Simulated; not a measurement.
**Straining SnS₂**

The calculation used DFT PBE, scalar-relativistic, plane waves, PAW. Run with 420 eV cutoff, 12×12×2 k-mesh, Gaussian smearing of 0.02 eV, no spin polarisation.

The relaxed crystal:

```yaml
crystal:
  lattice:
    - [3.70248, 0.00000, 0.00000]
    - [-1.85124, 3.20644, 0.00000]
    - [0.00000, 0.00000, 13.97137]
  atoms:
    - { symbol: Sn, position: [0.33333, 0.66667, 0.62500] }
    - { symbol: Sn, position: [0.66667, 0.33333, 0.12500] }
    - { symbol: S, position: [0.66667, 0.33333, 0.73079] }
    - { symbol: S, position: [0.33333, 0.66667, 0.23079] }
    - { symbol: S, position: [0.00000, 0.00000, 0.01921] }
    - { symbol: S, position: [0.00000, 0.00000, 0.51921] }
```

Deformation: c alone is stretched, the rest of the cell is held and the atoms relax, all within the symmetry that the strain leaves. Energies are extrapolated to zero smearing. Gaps are Kohn–Sham gaps over the whole zone.

```
strain (%)  ΔE (meV/atom) a (Å) b (Å) c (Å) gap (eV)
      -3.0            0.2  3.702  3.702  13.552      1.48
      -2.0            0.1  3.702  3.702  13.692      1.49
      -1.0            0.0  3.702  3.702  13.832      1.50
      +0.0            0.0  3.702  3.702  13.971      1.51
      +1.0            0.0  3.702  3.702  14.111      1.51
      +2.0            0.0  3.702  3.702  14.251      1.52
      +3.0            0.1  3.702  3.702  14.391      1.52
```

What stiffness (1/V) d²E/dε² at zero strain does a cubic fit over all points give?

A cubic fit gives (1/V) d²E/dε² = 2 GPa at zero strain (the elastic constant along c at held a and b).

How fast does the gap move with strain on either side?

6 meV per percent on the compressed side and 7 meV per percent on the stretched side; it is indirect at -1.0 %, indirect at zero and indirect at +1.0 %.

This form isn't the usual stable structure of the compound.

Cost: 14 of the runs behind this (inputs of 6 atoms) took 14 to 51 s of wall time each (median 18 s), on one thread of AMD EPYC 7R43 (Zen 3) or AMD EPYC 9R45 (Zen 5). Of these: PBE single point, 15 s; PBE relaxation (6 runs), 14 to 20 s each. Launch command: `dft run input.yaml --threads 1 --pin off --max-ram 2560MiB --backend cpu --events-out ev --progress --plain --runs-dir out`. Each time covers all that its run computed. The hosts were shared, so the times are rough. The program was a development build.
